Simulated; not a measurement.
# Si2N2O: how settings move the results

An exercise on one series of results from a longer session: the logs are not shown, and one member is left open.

Method: DFT PBE, scalar-relativistic, plane waves, PAW for the base; runs at other levels say so in their headings and inputs.

## The system as given

Symmetry: Cmc2_1, No. 36, orthorhombic system. Conventional cell: a = 8.869 Å, b = 5.493 Å, c = 4.849 Å, α = 90.00°, β = 90.00°, γ = 90.00°. Around Si (site symmetry 1) lie 1 O at 1.65 Å and 3 N at 1.67 to 1.76 Å. N (site symmetry 1) is surrounded by 3 Si at 1.67 to 1.76 Å. O (site symmetry m) is surrounded by 2 Si at 1.65 Å.

Structure file:

```
CELL_PARAMETERS angstrom
4.43450 -2.74650 0.00000
4.43450 2.74650 0.00000
0.00000 0.00000 4.84900
ATOMIC_POSITIONS crystal
Si 0.02780 0.33380 0.26900
Si 0.97220 0.66620 0.76900
Si 0.66620 0.97220 0.26900
Si 0.33380 0.02780 0.76900
N 0.09130 0.34410 0.62400
N 0.90870 0.65590 0.12400
N 0.65590 0.90870 0.62400
N 0.34410 0.09130 0.12400
O 0.78750 0.21250 0.23000
O 0.21250 0.78750 0.73000
```

Source of the structure: the Crystallography Open Database. It is taken as it stands there.

Set-up of the first run:

Contents of input.yaml:

```yaml
crystal:
  lattice:
    - [4.4345, -2.7465, 0.0]
    - [4.4345, 2.7465, 0.0]
    - [0.0, 0.0, 4.849]
  atoms:
    - { symbol: Si, position: [0.0278, 0.3338, 0.269] }
    - { symbol: Si, position: [0.9722, 0.6662, 0.769] }
    - { symbol: Si, position: [0.6662, 0.9722, 0.269] }
    - { symbol: Si, position: [0.3338, 0.0278, 0.769] }
    - { symbol: "N", position: [0.0913, 0.3441, 0.624] }
    - { symbol: "N", position: [0.9087, 0.6559, 0.124] }
    - { symbol: "N", position: [0.6559, 0.9087, 0.624] }
    - { symbol: "N", position: [0.3441, 0.0913, 0.124] }
    - { symbol: O, position: [0.7875, 0.2125, 0.23] }
    - { symbol: O, position: [0.2125, 0.7875, 0.73] }
basis:
  ecutwfc: 420
kpoints:
  mp_grid: { grid: [4, 4, 4] }
hamiltonian:
  xc: pbe
scf:
  occupations: { method: gaussian, width: 0.1 }
output:
  forces: true
  stress: true
  eigenvalues: true
```

Launch:

```
$ dft run input.yaml --threads 2 --pin off --max-ram 5120MiB --backend cpu --events-out ev --progress --plain --runs-dir out
```

Steps of the session up to this table: A first look at the start; The base run, for reference; Functional set to LDA; Functional: PBEsol; Functional: r2SCAN.

One table of the session follows, with a row left open; its other results are not shown here.

It belongs to the step «The sweep of the functional side by side». 

| functional | gap on the mesh (eV) | pressure (GPa) | largest force (eV/Å) |
| --- | --- | --- | --- |
| PBE | 5.19 | 6.3 | 2.231 |
| LDA | 5.02 | -1.4 | 2.262 |
| PBEsol | ? | ? | ? |
| r2SCAN | 5.71 | 1.1 | 2.330 |

Estimate the missing values for PBEsol.

The run gave: gap on the mesh (eV): 5.09; pressure (GPa): 3.2; largest force (eV/Å): 2.258. In the column «gap on the mesh (eV)» it lies between LDA (5.02) and PBE (5.19).

Caveats from the session: The listed cell is far from this method's equilibrium (6.3 GPa, forces up to 2.23 eV/Å), so its values are not those of the relaxed crystal.

Wall time of the runs with 10 atoms in the input, where recorded: PBEsol single point, 29 s; LDA single point, 32 s; r2SCAN single point, 51 s; PBE single point (4 runs), 9.8 to 98 s each. They ran on 2 threads of AMD EPYC (Zen 3). This isn't a like-for-like benchmark. The hosts were shared, so the times are rough. The program was a development build.
